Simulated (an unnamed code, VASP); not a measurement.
Two plane-wave programs on MgZnO2

INCAR

```
  ALGO = Normal
  EDIFF = 1E-6
  EDIFFG = -0.005
  ENCUT = 600
  GGA = PE
  IBRION = 2
  ISIF = 3
  ISMEAR = 0
  LASPH = True
  LCHARG = False
  LREAL = False
  LWAVE = False
  NELM = 100
  NSW = 100
  PREC = Accurate
  SIGMA = 0.02
```

Contents of KPOINTS:

```
k-points
0
Gamma
  9 9 6
```

File POSCAR:

```
MgZnO2
1.0
    3.3057012125      0.0000000000      0.0000000000
   -1.6528506062      2.8628212273      0.0000000000
    0.0000000000      0.0000000000      5.2091000000
Mg Zn O
1 1 2
Direct
    0.3333333300      0.6666666700      0.4967400000
    0.6666666700      0.3333333300      0.0031840000
    0.3333333300      0.6666666700      0.8827320000
    0.6666666700      0.3333333300      0.3893440000
```

Input for the unnamed code:

```yaml
crystal:
  lattice:
    - [3.3057012125, 0.0, 0.0]
    - [-1.6528506062, 2.8628212273, 0.0]
    - [0.0, 0.0, 5.2091]
  atoms:
    - { symbol: Mg, position: [0.33333333, 0.66666667, 0.49674] }
    - { symbol: Zn, position: [0.66666667, 0.33333333, 0.003184] }
    - { symbol: O, position: [0.33333333, 0.66666667, 0.882732] }
    - { symbol: O, position: [0.66666667, 0.33333333, 0.389344] }
basis:
  ecutwfc: 420
kpoints:
  mp_grid: { grid: [9, 9, 6] }
hamiltonian:
  xc: pbe
scf:
  occupations: { method: gaussian, width: 0.02 }
output:
  forces: true
  stress: true
  eigenvalues: true
  write_density: true
  write_potential: true
  elf: true
  volumetric_format: npy
relax:
  adjacent_minimum: "off"
  f_tol: 0.005
  max_steps: 80
  cell: { stress_tol: 0.05 }
```

The cell comes from a database or a generator and needn't be the stable form of this composition.

Alike in both runs: task relaxation of cell and atoms; functional PBE; k mesh 9 × 9 × 6; occupations gaussian, width 0.02 eV; no spin polarisation.

```csv
,VASP,unnamed code
version,VASP 6.6.1,unnamed code
potentials or method,"VASP PAW PBE potentials, release 64 (Mg, Zn, O)","scalar-relativistic, plane waves, PAW"
plane-wave cutoff (eV),600,420
valence electrons in the cell,26,34
```

|  | VASP | unnamed code | unnamed code less VASP |
| --- | --- | --- | --- |
| gap on the k mesh at the Fermi level, each at its own relaxed structure (eV) | 1.72 | 1.73 | +0.012 |
| relaxed volume (Å³/atom) | 12.26 | 12.26 | -0.001 |
| relaxed cell length with the largest relative difference (Å) | 5.202 | 5.203 | +0.0014 |

The two sets of potentials don't hold the same shells in valence.

Caveats: an odd mesh through Γ misses points on the zone boundary, where band edges often lie.
